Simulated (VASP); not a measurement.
The system is TlCl.

```
CELL_PARAMETERS angstrom
0.00000 3.21955 3.21955
3.21955 0.00000 3.21955
3.21955 3.21955 0.00000
ATOMIC_POSITIONS crystal
Tl 0.00000 0.00000 0.00000
Cl 0.50000 0.50000 0.50000
```

The cell comes from a database or a generator and needn't be the stable form of this composition.

| Quantity | Value |
| --- | --- |
| Program | VASP 6.6.1 |
| Task | relaxation of cell and atoms |
| Functional | LDA |
| Potentials or basis | VASP PAW LDA potentials, release 64 (Tl_d, Cl) |
| Cutoff | 600 eV |
| k mesh | 8 × 8 × 8 |
| Occupations | gaussian, width 0.02 eV |
| Spin | no spin polarisation |

At the start: pressure -2.5 GPa; volume 33.37 Å³/atom.

Task: Where does the relaxation end?

Result: Over 5 steps the energy falls by 31.0 meV/atom and the volume is 29.82 Å³/atom (-10.6 %); space group Fm-3m (No. 225, to 0.05 Å).

Step by step:
| step | energy change (eV) | largest force (eV/Å) | pressure (GPa) | volume (Å³) |
| --- | --- | --- | --- | --- |
| 1 | 0.0000 | 0.0000 | -2.51 | 66.74 |
| 2 | -0.0552 | 0.0000 | -0.97 | 61.82 |
| 3 | -0.0620 | 0.0000 | -0.03 | 59.70 |
| 4 | -0.0620 | 0.0000 | 0.05 | 59.56 |
| 5 | -0.0620 | 0.0000 | -0.01 | 59.65 |

Final structure:
```
Tl Cl
1.0
     0.00000    3.10113    3.10113
     3.10113    0.00000    3.10113
     3.10113    3.10113    0.00000
Tl Cl
1 1
Direct
  0.00000 0.00000 0.00000
  0.50000 0.50000 0.50000
```

Cost: the LDA cell relaxation behind this (2 atoms in its input) took 1.9 min (wall time) on one MPI rank of AMD EPYC 7R43 (Zen 3). Command: `mpirun -np 1 vasp_std > vasp.out`. The host was shared with other jobs, which can slow a run.
